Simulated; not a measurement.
## Be22Mo: field gradients at two levels of theory

Cell: a Materials Project structure (computed, not necessarily an observed phase), taken as it stands.

```cif
data_Be22Mo
_symmetry_space_group_name_H-M 'Fd-3m:1'
_symmetry_Int_Tables_number 227
_cell_length_a 11.5737
_cell_length_b 11.5737
_cell_length_c 11.5737
_cell_angle_alpha 90.000
_cell_angle_beta 90.000
_cell_angle_gamma 90.000
loop_
_atom_site_label
_atom_site_type_symbol
_atom_site_symmetry_multiplicity
_atom_site_Wyckoff_symbol
_atom_site_fract_x
_atom_site_fract_y
_atom_site_fract_z
Be1 Be 16 d 0.1250 0.1250 0.6250
Be5 Be 16 c 0.6250 0.6250 0.1250
Be9 Be 48 f 0.5000 0.1348 0.0000
Be21 Be 96 g 0.3011 0.5653 0.0653
Mo Mo 8 a 0.5000 0.5000 0.0000
```

One atom of each set is listed; the run and its k-mesh use a cell of 46 atoms with edges of 8.18, 8.18, 8.18 Å.

First run. Computed with an electronic-structure code: DFT, PBE, plane waves and PAW, scalar-relativistic, 420 eV cutoff, Γ-centred 5×5×5 k-points, Fermi–Dirac smearing 0.05 eV.

```
site  V_zz (10²¹ V/m²)     η
 Be1             -0.30  0.00
 Be5             -0.73  0.00
 Be9             -0.18  0.98
Be21             -0.36  0.68
```

Second run. The same atoms and settings, except that the functional is r2SCAN and the cutoff is 500 eV.

(1) What does the second run give?

Answers

(1) 

| site | V_zz | η | change of V_zz |
| --- | --- | --- | --- |
| Be1 | -0.28 | 0.00 | +0.02 |
| Be5 | -0.70 | 0.00 | +0.03 |
| Be9 | -0.17 | 0.93 | +0.01 |
| Be21 | -0.35 | 0.59 | +0.01 |

The largest change of V_zz is on Be5, from -0.73 to -0.70. Sites without a gradient aren't listed.

The run finds no gap above 0.1 eV (a metal, or nearly one), so the gradients can move by 10 % or more with the k-mesh. Without spin–orbit coupling (the program notes it for Mo) the gradients can shift by some per cent, and by up to a factor of two, as the program warns.

Of two timed runs behind this (inputs of 46 atoms), the shorter took 45 s of wall time and the longer 91 s, on one thread of Arm Neoverse V2. Launch command: `dft run input.yaml --threads 1 --pin off --max-ram 2560MiB --backend cpu --events-out ev --progress --plain --runs-dir out`. The hosts were shared with other jobs. The program was a development build.
